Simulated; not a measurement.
TlF:

```
CELL_PARAMETERS angstrom
0.00000 2.74750 3.04000
2.59000 0.00000 3.04000
2.59000 2.74750 0.00000
ATOMIC_POSITIONS crystal
Tl 0.00000 0.00000 0.00000
F 0.50000 0.50000 0.50000
```

Base run:

* Program: an electronic-structure code
* Functional: RPBE
* Potentials or basis: all-electron LAPW, scalar-relativistic
* Cutoff: 255 eV (chosen from the basis error)
* Basis error allowed: 0.001 eV/atom
* k mesh: 8 × 8 × 8
* Occupations: gaussian, width 0.05 eV
* Spin: no spin polarisation

Its results: band gap on the k mesh 2.08 eV, direct; pressure 6.6 GPa.

Task: The run is repeated on the same cell with these changes: functional from RPBE to PBEsol; occupations from gaussian, width 0.05 eV to gaussian, width 0.02 eV. What comes out?

Result: Band gap on the k mesh 1.81 eV, direct; pressure 0.7 GPa.

Caveats: spin-orbit coupling is left out, which as a rule narrows the gap of such compounds by several tenths of an eV.

A k mesh can miss the band edges.

Wall-clock times with 2 atoms in the input: PBEsol single point, 18 s; RPBE single point, 19 s. They ran on one thread of Arm Neoverse V2. Each time covers all that its run computed. The hosts were shared, and the program was a development build.
